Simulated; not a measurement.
The following input was run with an electronic-structure code.

```yaml
crystal:
  lattice:
    - [3.81985053, 0.0, 0.0]
    - [0.0, 3.81985053, 0.0]
    - [0.0, 0.0, 3.81985053]
  atoms:
    - { symbol: Zn, position: [0.0, 0.0, 0.0] }
    - { symbol: Pt, position: [0.0, 0.5, 0.5] }
    - { symbol: Pt, position: [0.5, 0.0, 0.5] }
    - { symbol: Pt, position: [0.5, 0.5, 0.0] }
basis:
  ecutwfc: 500
kpoints:
  mp_grid: { grid: [12, 12, 12] }
hamiltonian:
  xc: r2scan
scf:
  occupations: { method: gaussian, width: 0.1 }
output:
  forces: true
  stress: true
  eigenvalues: true
```

It can be run as
```bash
dft run input.yaml --threads 1 --pin off --backend cpu --events-out ev --progress --plain --runs-dir out  # memory cap (--max-ram) not shown
```

These are results of DFT r2SCAN, scalar-relativistic, plane waves, PAW, not measurements.

Part of what the program printed, abridged:

```
Pseudopotentials: kind: paw
Pseudopotential: Zn, paw, valence charge 12, recommended cutoff 500 eV (meta_gga)
Pseudopotential: Pt, paw, valence charge 18, recommended cutoff 500 eV (meta_gga)
Functional definition: r2SCAN
Crystal: 4 atoms, lattice volume = 55.736 Å³
Basis set: ecut = 500 eV, 1365 PW (Γ), exchange–correlation on 120×120×120 points (64 copies of the dense FFT grid, shifted against one another)
Bands: 40, of which v1, the nominal top of the filled ones, is band 33 counted from 1 (32 counted from 0)
Symmetry: 48 space group operations
Space group: Pm-3m (ITA 221), of the structure as read, at distance tolerance 3.8e-5 Å
k-points: 84 of 1728
Initial density: superposition of atomic densities (neutral atoms: chi_scale 0, normalization atom), corrected by the library's trained network
Initial wavefunctions: pseudopotential atomic-orbital guess
Functional: x = r2scan, c = r2scan; τ floored in thin density (d = 2e-4 eV/Å³)
SCF iter   1: F=—  HF=-40937.322354 eV  |F-HF|=—  |Δ(HF+E_count)|=         —  Δρ=1.57e-2  dr2=8.38e-2  dr2_τ=6.18e-2  ethr=1.77e-3  ⟨swp⟩=5.7  Hψ=12640  notcnv=0  defer=4
SCF iter   2: F=—  HF=-40937.342436 eV  |F-HF|=—  |Δ(HF+E_count)|=   2.01e-2  Δρ=5.75e-3  dr2=1.45e-2  dr2_τ=1.56e-3  ethr=1.27e-4  ⟨swp⟩=2.0  Hψ=6247  notcnv=0  defer=163
SCF iter   3: F=—  HF=-40937.342248 eV  |F-HF|=—  |Δ(HF+E_count)|=   1.88e-4  Δρ=3.98e-3  dr2=4.23e-3  dr2_τ=2.86e-4  ethr=2.20e-5  ⟨swp⟩=2.0  Hψ=4984  notcnv=0  defer=163
SCF iter   4: F=—  HF=-40937.341894 eV  |F-HF|=—  |Δ(HF+E_count)|=   3.54e-4  Δρ=1.04e-3  dr2=3.47e-4  dr2_τ=2.38e-5  ethr=6.40e-6  ⟨swp⟩=2.1  Hψ=4481  notcnv=0  defer=163
SCF iter   5: F=—  HF=-40937.342068 eV  |F-HF|=—  |Δ(HF+E_count)|=   1.74e-4  Δρ=3.13e-4  dr2=6.25e-5  dr2_τ=1.50e-6  ethr=5.26e-7  ⟨swp⟩=2.3  Hψ=5742  notcnv=0  defer=163
SCF iter   6: F=—  HF=-40937.342096 eV  |F-HF|=—  |Δ(HF+E_count)|=   2.84e-5  Δρ=7.74e-5  dr2=4.47e-6  dr2_τ=3.79e-7  ethr=9.46e-8  ⟨swp⟩=2.0  Hψ=5081  notcnv=0  defer=163
SCF iter   7: F=—  HF=-40937.342098 eV  |F-HF|=—  |Δ(HF+E_count)|=   2.09e-6  Δρ=3.95e-5  dr2=6.78e-7  dr2_τ=4.07e-8  ethr=6.77e-9  ⟨swp⟩=2.0  Hψ=4891  notcnv=0  defer=163
SCF iter   8: F=-40937.342099 eV  HF=-40937.342099 eV  |F-HF|=2.51e-8  |Δ(HF+E_count)|=   4.35e-7  Δρ=1.07e-5  dr2=4.47e-8  dr2_τ=5.61e-9  ethr=1.52e-10  ⟨swp⟩=7.7  Hψ=16262  notcnv=0
SCF 1 converged in 8 iterations: F = -40937.342099 eV  dr2 = 4.47e-8
SCF converged after 8 iterations
Free energy (F): -40937.342099 eV
Harris-Foulkes:  -40937.342099 eV  (|F-HF|=2.51e-8)
Internal energy: -40937.326872 eV  (E = F + TS)
E sigma→0 (E₀):  -40937.334486 eV
Entropy (-TS):   -0.015226 eV (-3.807 meV/atom)
Fermi energy:    21.961184 eV
--- Per-component energies (eV) ---
  E_band       = -329.936991
  E_kinetic    = 2054.403716
  E_local      = -5739.755013  (includes V_loc(G=0)·N_el)
  E_nonlocal   = 1222.621432
  E_hartree    = 2221.346568
  E_xc         = -879.493794
  E_vxc        = -1074.076907  (∫ρ·V_xc dr)
  E_paw        = -30289.959803  (= ΣΔE_a)
  E_vpaw       = -1304.069405  (= ΣTr[D̂ρ^β])
  E_aug_tail   = 0.000462  (compensation charges beyond the density's cutoff)
  E_vtau       = 68.254005  (kinetic-family band-sum trace: ∫τ·v_τ [+ j·A + Jᵃ·Aᵃ] dr)
  E_ewald      = -9525.613337
  E_core_change = -0.877102  (= ΣΔE_core)
  E_smearing   = -0.015226  (= −TS)
--- Forces (eV/Å), atoms counted from 1 ---
  atom   1  Zn     0.00000000     0.00000000     0.00000000
  atom   2  Pt     0.00000000     0.00000000     0.00000000
  atom   3  Pt     0.00000000     0.00000000     0.00000000
  atom   4  Pt     0.00000000     0.00000000     0.00000000
--- Stress (GPa, compression-positive) ---
       16.078008       0.000000       0.000000
        0.000000      16.078008       0.000000
        0.000000       0.000000      16.078008
  P = ⅓ Tr σ = 16.0780 GPa (160.780 kbar)
--- Band table (eV; the first three rows and the last of 84) ---
  k-point 0: bands = ["-78.6586", "-78.6028", "-78.6028", "-32.5260", "-32.5260", "-32.5260", "-32.2021", "-32.2021", "-32.2021", "-32.0659", "-32.0659", "-32.0659", "10.8913", "13.8435", "13.8435", "13.9373", "14.0980", "14.0980", "14.0980", "16.1429", "16.1429", "16.1429", "16.9158", "16.9158", "19.8512", "19.8512", "19.8512", "21.0581", "21.0581", "22.2608", "22.8559", "22.8559", "22.8559", "23.1469", "23.1469", "23.1469", "29.9251", "31.1118", "31.1118", "32.7005"]
  k-point 1: bands = ["-78.6578", "-78.6036", "-78.6028", "-32.5217", "-32.5217", "-32.5188", "-32.2034", "-32.2034", "-32.2025", "-32.0742", "-32.0691", "-32.0691", "10.9897", "13.8711", "13.8839", "14.0049", "14.1193", "14.1312", "14.1312", "16.1332", "16.1745", "16.1745", "16.8697", "16.9577", "19.7159", "19.7159", "19.8171", "20.9406", "21.0542", "22.1655", "22.1995", "22.1995", "22.7225", "22.8562", "23.9130", "23.9130", "29.8960", "31.0887", "31.2199", "32.7888"]
  k-point 2: bands = ["-78.6553", "-78.6061", "-78.6028", "-32.5094", "-32.5094", "-32.4975", "-32.2074", "-32.2074", "-32.2035", "-32.0985", "-32.0779", "-32.0779", "11.2806", "13.9445", "13.9943", "14.1796", "14.2038", "14.2258", "14.2258", "16.1047", "16.2657", "16.2657", "16.7264", "17.0879", "19.3719", "19.3719", "19.7246", "20.5954", "21.0368", "21.4973", "21.4973", "21.7558", "21.8927", "22.8570", "24.9184", "24.9184", "29.3394", "31.0248", "32.1949", "32.8612"]
  k-point 83: bands = ["-78.6212", "-78.6212", "-78.6212", "-32.7135", "-32.4377", "-32.4377", "-32.4377", "-32.1289", "-32.1289", "-32.0444", "-32.0444", "-32.0444", "13.7183", "13.7183", "13.7183", "13.7614", "14.8171", "14.8171", "15.8177", "15.8177", "15.8177", "17.7141", "17.7141", "17.7141", "19.6465", "19.6465", "19.6465", "20.4567", "20.4567", "20.6586", "20.6586", "20.6586", "21.6579", "22.3098", "22.3098", "22.3098", "27.0879", "27.7289", "27.7289", "27.7289"]
```

The run converged.

Spin–orbit coupling is left out, which can shift energies with elements as heavy as these.

The r2SCAN single point behind this (4 atoms in its input) took 9.6 s (wall time) on one thread (processor not recorded). The program was a development build.
